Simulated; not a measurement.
A crystal relaxed with r2SCAN has space group P1 (No. 1) and a = 6.262 Å, b = 6.368 Å, c = 7.701 Å, α = 89.6°, β = 89.6°, γ = 89.5°.

```csv
atom,site,x,y,z
Cu,1a,0.5069,0.6814,0.7504
Cu,1a,0.5005,0.6969,0.2551
Cu,1a,0.0153,0.3262,0.7498
Ag,1a,0.0205,0.3144,0.2435
Ag,1a,0.0130,0.8396,0.5036
Ag,1a,0.4973,0.1385,0.9942
Xx,1a,0.5073,0.1879,0.5053
Xx,1a,0.9938,0.8137,0.9955
S,1a,0.4129,0.8724,0.5049
S,1a,0.9029,0.1243,0.9787
S,1a,0.8337,0.2025,0.5177
S,1a,0.3262,0.7754,0.0004
S,1a,0.8720,0.6557,0.7815
S,1a,0.8650,0.6870,0.2195
S,1a,0.3753,0.3426,0.7196
S,1a,0.4133,0.3416,0.2805
```

r2SCAN gives an indirect gap of 1.46 eV, from Z to Γ; the least direct gap is 1.57 eV at Γ. PBE gives an indirect gap of 1.07 eV, from Z to Γ; the least direct gap is 1.20 eV at Γ. Meshes: r2SCAN 4×4×4, PBE 4×4×4.

Q: Which element is Xx?
A. Bi
B. N
C. As
D. P

A: D. Xx is P: Cu₃Ag₃P₂S₈ (P1) from a database structure. Cu has 4 S at 2.30–2.33 Å; Cu has 4 S at 2.29–2.34 Å; Cu has 4 S at 2.27–2.29 Å; Ag has 4 S at 2.49–2.56 Å; Ag has 4 S at 2.51–2.59 Å; Ag has 4 S at 2.54–2.61 Å; P has 4 S at 2.05–2.10 Å; P has 4 S at 2.06–2.09 Å (further sites aren't listed).

No spin polarisation and no zero-point or thermal motion.

Spin-orbit coupling is left out.

Wall-clock times with 16 atoms in the input: r2SCAN single point, 26 s; PBE band structure, 35 s; r2SCAN relaxation, 51 s; PBE relaxation, 87 s. They ran on one NVIDIA H100 GPU, with 2 threads of AMD EPYC 7R13 (Zen 3). Each time covers all that its run computed. The hosts were shared, so the times are rough. The program was a development build.
